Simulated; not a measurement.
## Several inputs for Sr2BIN2

Cell: a structure deposited in the COD, taken as it stands.

```cif
data_Sr2BIN2
_symmetry_space_group_name_H-M 'P2_1/m'
_symmetry_Int_Tables_number 11
_cell_length_a 10.2840
_cell_length_b 4.2240
_cell_length_c 13.2460
_cell_angle_alpha 90.000
_cell_angle_beta 90.870
_cell_angle_gamma 90.000
loop_
_atom_site_label
_atom_site_type_symbol
_atom_site_symmetry_multiplicity
_atom_site_Wyckoff_symbol
_atom_site_fract_x
_atom_site_fract_y
_atom_site_fract_z
Sr1 Sr 2 e 0.6034 0.2500 0.8271
Sr3 Sr 2 e 0.0769 0.2500 0.9034
Sr5 Sr 2 e 0.1934 0.2500 0.3842
Sr7 Sr 2 e 0.6496 0.2500 0.3695
B9 B 2 e 0.5834 0.2500 0.6036
B11 B 2 e 0.1603 0.2500 0.1466
I13 I 2 e 0.6530 0.2500 0.0959
I15 I 2 e 0.0788 0.2500 0.6419
N17 N 2 e 0.6958 0.2500 0.5550
N19 N 2 e 0.2699 0.2500 0.2053
N21 N 2 e 0.4760 0.2500 0.6615
N23 N 2 e 0.0520 0.2500 0.0916
```

One atom of each set is listed.

Reference run. Computed with an electronic-structure code: DFT, PBE, plane waves and PAW, scalar-relativistic, 420 eV cutoff, Γ-centred 3×7×2 k-points, Fermi–Dirac smearing 0.02 eV.

It gives V_zz (10²¹ V/m²) Sr7 9.72 (η 0.40), I13 -6.35 (η 0.29), B11 -3.41 (η 0.01), among others. Each of these runs changes the input as listed (caps on SCF iterations aside):

A. hamiltonian.xc: pbe → pbesol
B. basis.ecutwfc: not typed → 33.1 Ry; scf.n_extra_bands: not typed → 4

Task: Which of these changes matter for the gradients?

Result: 

```json
{"run": "A", "Sr7 V_zz (η)": "9.63 (0.39)", "I13 V_zz (η)": "-6.37 (0.27)", "B11 V_zz (η)": "-3.39 (0.01)", "largest change of a gradient tensor, all atoms": "0.13", "note": "converged"}
{"run": "B", "Sr7 V_zz (η)": "9.73 (0.40)", "I13 V_zz (η)": "-6.35 (0.29)", "B11 V_zz (η)": "-3.42 (0.01)", "largest change of a gradient tensor, all atoms": "0.01", "note": "converged"}
```

Run A moves them most, on N21 (V_zz from -0.64 to -0.71); against its own size the tensor moves most on N19 among sites above 0.3 (by 0.12, V_zz from -0.33 to -0.45).

On the reference run: The largest force is 1.4 eV/Å, so the atoms aren't at the calculated equilibrium and relaxing them would move these values. Without spin–orbit coupling the gradients at and beside I can be off by some per cent, at some sites by more.

Run times: 3 timed runs behind this (inputs of 24 atoms) took 1.7 to 1.9 min of wall time each, on one thread of Arm Neoverse V2. Launch command: `dft run input.yaml --threads 1 --pin off --max-ram 3072MiB --backend cpu --events-out ev --progress --plain --runs-dir out`. The hosts were shared, and the program was a development build.
